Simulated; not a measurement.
Crystal: Ti3In.

```
In Ti
1.0
     0.00000    3.32106    3.32106
     3.32106    0.00000    3.32106
     3.32106    3.32106    0.00000
In Ti
1 3
Direct
  0.50000 0.50000 0.50000
  0.25000 0.25000 0.25000
  0.00000 0.00000 0.00000
  0.75000 0.75000 0.75000
```

The cell comes from a database or a generator and needn't be the stable form of this composition.

Base run:

| Property | Result |
| --- | --- |
| Program | unnamed code |
| Functional | PBEsol |
| Potentials or basis | all-electron LAPW, scalar-relativistic |
| Cutoff | 213 eV |
| Density cutoff | 852 eV |
| Basis error allowed | 0.002 eV/atom |
| k mesh | 7 × 7 × 7 |
| Occupations | fermi-dirac, width 0.05 eV |
| Spin | no spin polarisation |

Its results: pressure -5.3 GPa.

**Question.** The run is repeated on the same cell with these changes: functional from PBEsol to LDA. What comes out?

**Answer.** Pressure -9.1 GPa.

LDA binds more tightly than PBEsol, so the same cell stands under less pressure.

Not every run made on this cell is shown here.

Wall-clock times with 4 atoms in the input: LDA band structure, 22 s; PBEsol band structure, 23 s. They ran on 2 threads of Arm Neoverse N1. The times give a sense of scale, and aren't a controlled comparison. The hosts were shared, so the times are rough. The program was a development build.
